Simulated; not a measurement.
# GaGeTe (R-3m): settings compared

Aim: see how the results for GaGeTe move with the level of theory and the settings. Levels: RPBE, r2SCAN. Tasks: band structure.

Everything below comes from runs of the program. Logs are shortened: lines on timing, memory, paths and dates and some standing lists are left out, and cuts for length are marked.

## (1) The structure

Symmetry: R-3m, No. 166, trigonal system. The conventional cell has a = 4.072 Å, b = 4.072 Å, c = 36.015 Å, α = 90.00°, β = 90.00°, γ = 120.00°. Te (site symmetry 3m) is surrounded by 3 Ga at 2.67 Å. Ge (site symmetry 3m) has 1 Ga at 2.44 Å and 3 Ge at 2.48 Å as nearest neighbours. Ga (site symmetry 3m) has 1 Ge at 2.44 Å and 3 Te at 2.67 Å as nearest neighbours.

The cell is a database's computed one.

## (2) Band structure, RPBE

Input file input.yaml:

```yaml
crystal:
  lattice:
    - [2.0360825463, 1.1755328062, 12.0049082522]
    - [-2.0360825463, 1.1755328062, 12.0049082522]
    - [0.0, -2.3510656124, 12.0049082522]
  atoms:
    - { symbol: Te, position: [0.88636525, 0.88636525, 0.88636525] }
    - { symbol: Te, position: [0.11363475, 0.11363475, 0.11363475] }
    - { symbol: Ge, position: [0.67776313, 0.67776313, 0.67776313] }
    - { symbol: Ge, position: [0.32223687, 0.32223687, 0.32223687] }
    - { symbol: Ga, position: [0.74540703, 0.74540703, 0.74540703] }
    - { symbol: Ga, position: [0.25459297, 0.25459297, 0.25459297] }
hamiltonian:
  xc: rpbe
  pseudopotentials: { kind: paw }
kpoints:
  mp_grid: { grid: [8, 8, 8] }
  band_path:
    path:
      - [[0.0, 0.0, 0.0], [0.5, 0.0, 0.0], [0.5, 0.1730590168, -0.1730590168]]
      - [[0.8269409832, 0.5, 0.1730590168], [0.5, 0.5, 0.5], [0.0, 0.0, 0.0], [0.3365295084, 0.0, -0.3365295084]]
      - [[0.6634704916, 0.3365295084, 0.0], [0.5, 0.5, 0.0], [0.6634704916, 0.6634704916, 0.1730590168], [0.5, 0.5, 0.5]]
      - [[0.5, 0.0, 0.0], [0.8269409832, 0.3365295084, 0.3365295084]]
    npoints: 14
scf:
  occupations: { method: fermi_dirac, width: 0.05 }
  n_extra_bands: 15
output:
  forces: true
  stress: true
  eigenvalues: true
  fatbands: false
```

Potentials or basis: built-in PAW.

Launch:

```sh
dft run input.yaml --threads 2 --pin off --max-ram 5632MiB --backend cpu --events-out ev --progress --plain --runs-dir out
```

The log of the run:

```text
Warning: RAYON_NUM_THREADS=2 ignored (pool sized by the plan → 2); use --threads N
basis.fft_grid_basis auto: the FFT boxes are laid along the combinations [[1, 0, -1], [0, 1, -1], [0, 0, 1]] of the cell's own vectors, 4.072, 4.072 and 12.233 Å long. The dense box has 30×30×90 points. Along the cell's own vectors, as sized, it would have 90×90×90, 9.00 times as many. Of the 12 symmetry operations that the crystal satisfies within crystal.symmetry.tolerance (time reversal apart; of a slab, those that keep its plane) the dense box along the cell's own vectors carries 12, and the one as laid loses 8 of those. basis.fft_grid_basis: typed keeps the cell's own vectors: state it where this run's energies or levels are differenced outside the engine with another run's, or held beside a run that keeps those vectors.
scf.n_extra_bands = 15 over 43 filled bands (N_el = 86.0): the run solves 58 bands
Engine: dft, x86_64-unknown-linux-gnu
Pseudopotentials: kind: paw
Pseudopotential: Te, paw, valence charge 16, recommended cutoff 420 eV (normal), Te.paw
Pseudopotential: Ge, paw, valence charge 14, recommended cutoff 420 eV (normal), Ge.paw
Pseudopotential: Ga, paw, valence charge 13, recommended cutoff 420 eV (normal), Ga.paw
Functional definition: RPBE
  parameter kappa = 0.804
  parameter beta = 0.06672455060314922
  exchange = rpbe_x(kappa = kappa, mu = beta*pi^2/3)
  correlation = pbe_c(beta = beta)
Crystal: 6 atoms, lattice volume = 172.401 Å³
Basis set: ecut = 420 eV, 3383 PW (Γ), FFT grids on a1−a3, a2−a3, a3, exchange–correlation on 60×60×180 points (8 copies of the dense FFT grid, shifted against one another)
Bands: 58, of which v1, the nominal top of the filled ones, is band 43 counted from 1 (42 counted from 0)
Symmetry: 12 space group operations
Space group: R-3m (ITA 166), of the structure as read, at distance tolerance 5.6e-5 Å
k-points: 65 of 512
Non-local potential: Te, projectors of the file, l = 0: 2, l = 1: 2, l = 2: 2, l = 3: 2
Non-local potential: Ge, projectors of the file, l = 0: 2, l = 1: 2, l = 2: 3, l = 3: 1
Non-local potential: Ga, projectors of the file, l = 0: 2, l = 1: 2, l = 2: 3, l = 3: 1
PAW form: soft (Blöchl's): semilocal exchange-correlation on the pseudo side does not see the compensation charge
PAW frozen core: Te, regenerated for the run's functional, and the local potential with it (the file was generated under x = pbe(κ = 0.804, μ = 0.2195149727645171), c = pbe(β = 0.06672455060314922))
PAW frozen core: Ge, regenerated for the run's functional, and the local potential with it (the file was generated under x = pbe(κ = 0.804, μ = 0.2195149727645171), c = pbe(β = 0.06672455060314922))
PAW frozen core: Ga, regenerated for the run's functional, and the local potential with it (the file was generated under x = pbe(κ = 0.804, μ = 0.2195149727645171), c = pbe(β = 0.06672455060314922))
PAW one-centre angular grid: Te, 590 points (default); XC on 64 Gauss nodes
PAW one-centre angular grid: Ge, 590 points (default); XC on 64 Gauss nodes
PAW one-centre angular grid: Ga, 590 points (default); XC on 64 Gauss nodes
Initial density: superposition of atomic densities (neutral atoms: chi_scale 0, normalization atom), corrected by the library's trained network
Initial wavefunctions: pseudopotential atomic-orbital guess
Functional: x = rpbe, c = pbe(β = 0.06672455060314922)
SCF iter   1: F=—  HF=-30157.808297 eV  |F-HF|=—  |Δ(HF+E_count)|=         —  Δρ=3.03e-3  dr2=1.91e-2  ethr=1.77e-3  ⟨swp⟩=6.4  Hψ=15288  notcnv=0  defer=148
preconditioner: auto → Resta (q_TF=auto, 2.430 Å⁻¹)  ε∞=2.7  [insulator: Δε(μ)=0.418 eV  Ē_g=14.555 eV  σ=0.050 eV  W_gap=0.97  n_scr=44 (ndim 8)  ℏωp=19.2 eV  f_vac=0.118  D(μ)=0.00/eV (n_scr^D=0)  ε∞_Penn≈2.7]
SCF iter   2: F=—  HF=-30157.802047 eV  |F-HF|=—  |Δ(HF+E_count)|=   6.25e-3  Δρ=1.16e-3  dr2=4.04e-3  ethr=2.22e-5  ⟨swp⟩=3.0  Hψ=7683  notcnv=0  defer=391
SCF iter   3: F=—  HF=-30157.801557 eV  |F-HF|=—  |Δ(HF+E_count)|=   4.90e-4  Δρ=6.77e-4  dr2=8.51e-4  ethr=4.69e-6  ⟨swp⟩=2.0  Hψ=4808  notcnv=0  defer=391
SCF iter   4: F=—  HF=-30157.801793 eV  |F-HF|=—  |Δ(HF+E_count)|=   2.36e-4  Δρ=3.14e-4  dr2=1.81e-4  ethr=9.90e-7  ⟨swp⟩=2.5  Hψ=4930  notcnv=0  defer=391
SCF iter   5: F=—  HF=-30157.801885 eV  |F-HF|=—  |Δ(HF+E_count)|=   9.22e-5  Δρ=1.02e-4  dr2=2.20e-5  ethr=2.11e-7  ⟨swp⟩=2.0  Hψ=5460  notcnv=0  defer=391
SCF iter   6: F=—  HF=-30157.801909 eV  |F-HF|=—  |Δ(HF+E_count)|=   2.39e-5  Δρ=3.33e-5  dr2=3.53e-6  ethr=2.56e-8  ⟨swp⟩=3.0  Hψ=6654  notcnv=0  defer=391
SCF iter   7: F=—  HF=-30157.801920 eV  |F-HF|=—  |Δ(HF+E_count)|=   1.07e-5  Δρ=1.56e-5  dr2=4.21e-7  ethr=4.11e-9  ⟨swp⟩=2.4  Hψ=5514  notcnv=0  defer=391
SCF iter   8: F=—  HF=-30157.801921 eV  |F-HF|=—  |Δ(HF+E_count)|=   1.17e-6  Δρ=5.73e-6  dr2=2.73e-7  ethr=1.16e-10  ⟨swp⟩=12.1  Hψ=19724  notcnv=0
SCF iter   9: F=-30157.801921 eV  HF=-30157.801921 eV  |F-HF|=8.02e-8  |Δ(HF+E_count)|=   1.96e-7  Δρ=3.25e-6  dr2=1.62e-8  ethr=1.16e-10  ⟨swp⟩=4.2  Hψ=13605  notcnv=0
SCF 1 converged in 9 iterations: F = -30157.801921 eV  dr2 = 1.62e-8
NSCF: frozen V_eff on 130 k-points
SCF converged after 9 iterations
Free energy (F): -30157.801921 eV
Harris-Foulkes:  -30157.801921 eV  (|F-HF|=8.02e-8)
Internal energy: -30157.801848 eV  (E = F + TS)
E sigma→0 (E₀):  -30157.801884 eV
Entropy (-TS):   -0.000073 eV (-0.012 meV/atom)
Fermi energy:    7.592563 eV
--- Per-component energies (eV) ---
  E_band       = -1033.283699
  E_kinetic    = 813.230931
  E_local      = -13402.824514  (includes V_loc(G=0)·N_el)
  E_nonlocal   = 1061.782739
  E_hartree    = 6572.804149
  E_xc         = -537.768967
  E_vxc        = -451.271461  (∫ρ·V_xc dr)
  E_paw        = -17380.533382  (= ΣΔE_a)
  E_vpaw       = -2199.812590  (= ΣTr[D̂ρ^β])
  E_aug_tail   = 0.000069  (compensation charges beyond the density's cutoff)
  E_ewald      = -7283.802950
  E_core_change = -0.689921  (= ΣΔE_core)
  E_smearing   = -0.000073  (= −TS)
  E_closure    = -0.000000  (closes the sum)
  Σ components = -30157.801921   (vs F -30157.801921, Δ=0.00e0)
--- Forces (eV/Å), atoms counted from 1 ---
  atom   1  Te     0.00000000    -0.00000000    -0.29760518
  atom   2  Te     0.00000000     0.00000000     0.29760518
  atom   3  Ge     0.00000000     0.00000000    -0.05155852
  atom   4  Ge     0.00000000    -0.00000000     0.05155852
  atom   5  Ga    -0.00000000    -0.00000000    -0.01760669
  atom   6  Ga     0.00000000     0.00000000     0.01760669
  max |Σ_I F_I| component: 3.47e-18 eV/Å
--- Stress (GPa, compression-positive) ---
        3.325005       0.000000      -0.000000
        0.000000       3.325005       0.000000
       -0.000000       0.000000       3.489085
  P = ⅓ Tr σ = 3.3797 GPa (33.797 kbar)
--- Band table (eV; the first three rows and the last of 65) ---
  k-point 0: bands = ["-29.5728", "-29.5728", "-29.5728", "-29.5728", "-29.5104", "-29.5104", "-29.5102", "-29.5102", "-29.4896", "-29.4894", "-17.1742", "-17.1742", "-17.1118", "-17.1118", "-17.0649", "-17.0383", "-16.9575", "-16.9575", "-16.9328", "-16.9328", "-7.7893", "-7.7893", "-7.7892", "-7.7892", "-7.7748", "-7.7657", "-7.7265", "-7.7265", "-7.7262", "-7.7262", "-5.1816", "-4.9962", "-3.9574", "0.6505", "2.0963", "4.7806", "6.1583", "6.1583", "6.3085", "6.3085", "6.4649", "6.7944", "6.7944", "7.9597", "8.7495", "9.0916", "10.1239", "10.1239", "11.0865", "11.0865", "11.4714", "11.4714", "12.3266", "12.5483", "14.9726", "15.0102", "15.2149", "15.3301"]
  k-point 1: bands = ["-29.5728", "-29.5728", "-29.5723", "-29.5723", "-29.5106", "-29.5105", "-29.5104", "-29.5102", "-29.4893", "-29.4891", "-17.1792", "-17.1765", "-17.1069", "-17.1027", "-17.0682", "-17.0347", "-16.9674", "-16.9654", "-16.9280", "-16.9255", "-7.8006", "-7.8000", "-7.7862", "-7.7861", "-7.7688", "-7.7610", "-7.7296", "-7.7293", "-7.7269", "-7.7266", "-5.0305", "-4.8523", "-3.8016", "0.6512", "2.1445", "4.2835", "5.0193", "5.1649", "5.8660", "5.9765", "6.0249", "6.5555", "6.7091", "8.9205", "9.2868", "9.7066", "9.9775", "10.4891", "11.0857", "11.4001", "11.4199", "12.0760", "12.3315", "13.0013", "14.0605", "14.5423", "14.9425", "15.1754"]
  k-point 2: bands = ["-29.5727", "-29.5727", "-29.5710", "-29.5710", "-29.5109", "-29.5108", "-29.5106", "-29.5103", "-29.4886", "-29.4885", "-17.1872", "-17.1769", "-17.1038", "-17.0844", "-17.0777", "-17.0215", "-16.9836", "-16.9737", "-16.9264", "-16.9157", "-7.8223", "-7.8216", "-7.7790", "-7.7789", "-7.7605", "-7.7541", "-7.7356", "-7.7352", "-7.7277", "-7.7273", "-4.6101", "-4.4566", "-3.3530", "0.4669", "1.9641", "2.8195", "3.8852", "4.0167", "5.3279", "5.4846", "5.5777", "6.0769", "6.5191", "8.6133", "9.0265", "9.4905", "10.1340", "10.9810", "11.6115", "12.1113", "12.1523", "12.8422", "13.3871", "13.6485", "14.0826", "14.2072", "14.5786", "15.3366"]
  k-point 64: bands = ["-29.5728", "-29.5728", "-29.5728", "-29.5728", "-29.5104", "-29.5104", "-29.5102", "-29.5102", "-29.4896", "-29.4894", "-17.1742", "-17.1742", "-17.1118", "-17.1118", "-17.0649", "-17.0383", "-16.9575", "-16.9575", "-16.9328", "-16.9328", "-7.7893", "-7.7893", "-7.7892", "-7.7892", "-7.7748", "-7.7657", "-7.7265", "-7.7265", "-7.7262", "-7.7262", "-5.1075", "-5.0861", "-3.9331", "0.4996", "2.5627", "4.0457", "6.2149", "6.2149", "6.2372", "6.2372", "6.8110", "6.8110", "7.4144", "7.7884", "8.3586", "9.0814", "10.1352", "10.1352", "11.0260", "11.0260", "11.5099", "11.5099", "12.0093", "13.3414", "14.1766", "15.0678", "15.1996", "15.3689"]
```

It took 18 s on 2 threads of Intel Xeon 6975P-C (Granite Rapids), shared host; peak memory 0.91 GiB.

Results:

```
Free energy             : -30157.8019 eV
Pressure                : 3.4 GPa
Largest force           : 0.298 eV/Å
Band gap on the k mesh  : 0.37 eV, direct
Band gap along the path : 0.37 eV, direct
```

Forces in eV/Å, atoms in the order of the input:
```
Te   0.000  0.000 -0.298
Te   0.000  0.000  0.298
Ge   0.000  0.000 -0.052
Ge   0.000  0.000  0.052
Ga   0.000  0.000 -0.018
Ga   0.000  0.000  0.018
```

Levels at the corners of the path, in eV from the valence-band top:
```
point  band 41  band 42  band 43  band 44  band 45  band 46
    Γ    -0.95    -0.62    -0.62     0.55     1.34     1.68
    L    -2.50    -1.87    -1.71     1.04     1.25     1.39
   B1    -2.50    -2.31    -2.10     1.62     1.77     2.77
    B    -2.50    -2.31    -2.10     1.62     1.77     2.77
    Z    -0.60    -0.60     0.00     0.37     0.94     1.67
    Γ    -0.95    -0.62    -0.62     0.55     1.34     1.68
    X    -2.57    -2.30    -2.10     1.61     1.77     2.92
    Q    -2.57    -2.30    -2.10     1.61     1.77     2.92
    F    -2.40    -1.92    -1.51     0.66     1.29     1.37
   P1    -2.42    -1.90    -1.57     0.74     1.33     1.37
    Z    -0.60    -0.60     0.00     0.37     0.94     1.67
    L    -2.50    -1.87    -1.71     1.04     1.25     1.39
    P    -2.42    -1.90    -1.57     0.74     1.33     1.37
```

Caveat: spin-orbit coupling is left out, which moves the levels of the heavy elements; the PAW data sets come from PBE, with cores solved anew for the run's functional, which leaves a small shift of forces and pressure.

## (3) Band structure, r2SCAN

input.yaml: that of step 2 with these lines changed.

```diff
@@ -13,3 +13,3 @@
 hamiltonian:
-  xc: rpbe
+  xc: r2scan
   pseudopotentials: { kind: paw }
```

Potentials or basis: built-in PAW.

Launch:

```sh
dft run input.yaml --threads 2 --pin off --max-ram 5632MiB --backend cpu --events-out ev --progress --plain --runs-dir out
```

Run time: 28 s. Hardware: 2 threads of Intel Xeon 6975P-C (Granite Rapids), shared host; peak memory 1.3 GiB.

It converged, with:

- Free energy: -30177.7806 eV
- Pressure: -0.1 GPa
- Largest force: 0.011 eV/Å
- Band gap on the k mesh: 0.60 eV, direct
- Band gap along the path: 0.60 eV, direct

Forces on the atoms (eV/Å):
```
Te   0.000  0.000  0.011
Te   0.000  0.000 -0.011
Ge   0.000  0.000 -0.003
Ge   0.000  0.000  0.003
Ga   0.000  0.000 -0.004
Ga   0.000  0.000  0.004
```

Levels at the corners of the path, in eV from the valence-band top:
| point | band 39 | band 40 | band 41 | band 42 | band 43 | band 44 | band 45 | band 46 | band 47 | band 48 |
| --- | --- | --- | --- | --- | --- | --- | --- | --- | --- | --- |
| Γ | -1.18 | -1.18 | -0.97 | -0.65 | -0.65 | 0.74 | 1.62 | 1.98 | 2.89 | 2.89 |
| L | -2.88 | -2.79 | -2.64 | -1.97 | -1.80 | 1.24 | 1.40 | 1.56 | 2.19 | 3.30 |
| B1 | -4.17 | -2.84 | -2.62 | -2.43 | -2.21 | 1.78 | 1.96 | 2.95 | 3.50 | 3.83 |
| B | -4.17 | -2.84 | -2.62 | -2.43 | -2.21 | 1.78 | 1.96 | 2.95 | 3.50 | 3.83 |
| Z | -1.25 | -1.25 | -0.64 | -0.64 | 0.00 | 0.60 | 1.23 | 1.97 | 2.90 | 2.90 |
| Γ | -1.18 | -1.18 | -0.97 | -0.65 | -0.65 | 0.74 | 1.62 | 1.98 | 2.89 | 2.89 |
| X | -4.17 | -2.77 | -2.70 | -2.42 | -2.21 | 1.77 | 1.96 | 3.12 | 3.26 | 3.92 |
| Q | -4.17 | -2.77 | -2.70 | -2.42 | -2.21 | 1.77 | 1.96 | 3.12 | 3.26 | 3.92 |
| F | -2.85 | -2.62 | -2.53 | -2.02 | -1.59 | 0.83 | 1.44 | 1.53 | 2.01 | 3.63 |
| P1 | -2.84 | -2.68 | -2.55 | -2.00 | -1.65 | 0.91 | 1.49 | 1.54 | 1.99 | 3.57 |
| Z | -1.25 | -1.25 | -0.64 | -0.64 | 0.00 | 0.60 | 1.23 | 1.97 | 2.90 | 2.90 |
| L | -2.88 | -2.79 | -2.64 | -1.97 | -1.80 | 1.24 | 1.40 | 1.56 | 2.19 | 3.30 |
| P | -2.84 | -2.68 | -2.55 | -2.00 | -1.65 | 0.91 | 1.49 | 1.54 | 1.99 | 3.57 |

Caveat: spin-orbit coupling is left out, which moves the levels of the heavy elements; the PAW data sets come from PBE, with cores solved anew for the run's functional, which leaves a small shift of forces and pressure.
